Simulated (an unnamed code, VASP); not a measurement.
## CaS in VASP and in the unnamed code

The input INCAR:

```
  ALGO = Normal
  EDIFF = 1E-8
  ENCUT = 520
  GGA = PS
  ISIF = 2
  ISMEAR = -1
  LASPH = True
  LCHARG = False
  LEFG = True
  LREAL = False
  LWAVE = False
  NBANDS = 15
  NELM = 60
  PREC = Accurate
  SIGMA = 0.03
```

Contents of KPOINTS:

```
k-points
0
Gamma
  8 8 8
```

The input POSCAR:

```
CaS
1.0
    0.0000000000      2.8523742917      2.8523742917
    2.8523742917      0.0000000000      2.8523742917
    2.8523742917      2.8523742917      0.0000000000
Ca S
1 1
Direct
    0.0000000000      0.0000000000      0.0000000000
    0.4912353719      0.5087646281      0.5087646281
```

Input for the unnamed code:

```yaml
crystal:
  lattice:
    - [0.0, 2.8523742917, 2.8523742917]
    - [2.8523742917, 0.0, 2.8523742917]
    - [2.8523742917, 2.8523742917, 0.0]
  atoms:
    - { symbol: Ca, position: [0.0, 0.0, 0.0] }
    - { symbol: S, position: [0.4912353719, 0.5087646281, 0.5087646281] }
kpoints:
  mp_grid: { grid: [8, 8, 8] }
scf:
  occupations: { method: fermi_dirac, width: 0.03 }
hamiltonian:
  xc: pbesol
  pseudopotentials: { kind: paw }
output:
  forces: true
  stress: true
  eigenvalues: true
  efg: { contact_densities: true }
```

Alike in both runs: task electric field gradients; functional PBEsol; k mesh 8 × 8 × 8; occupations fermi-dirac, width 0.03 eV; no spin polarisation.

```csv
,VASP,unnamed code
version,VASP 6.6.1,unnamed code
potentials or method,"VASP PAW PBE potentials, release 64 (Ca_sv, S)","PAW with the unnamed code's default frozen-core files, scalar-relativistic"
plane-wave cutoff (eV),520,420
valence electrons in the cell,16,16
```

The unnamed code gave:

- gap on the k mesh at the Fermi level (eV): 2.26
- pressure (GPa): -2.1
- largest component of the traceless stress (GPa): 0.12
- rms of the force components (eV/Å): 0.085
- Vzz of the field gradient on the site that differs most (V/Å²): -0.3

Problem. What did VASP give for the same quantities?

Solution. gap on the k mesh at the Fermi level (eV): 2.25; pressure (GPa): -1.9; largest component of the traceless stress (GPa): 0.12; rms of the force components (eV/Å): 0.087; Vzz of the field gradient on the site that differs most (V/Å²): -0.3.

Atom by atom the forces differ by 0.001 eV/Å (rms over components).

Caveats: the PAW data sets were made with another functional, which shifts forces and pressure a little (VASP). A k mesh can miss the band edges.
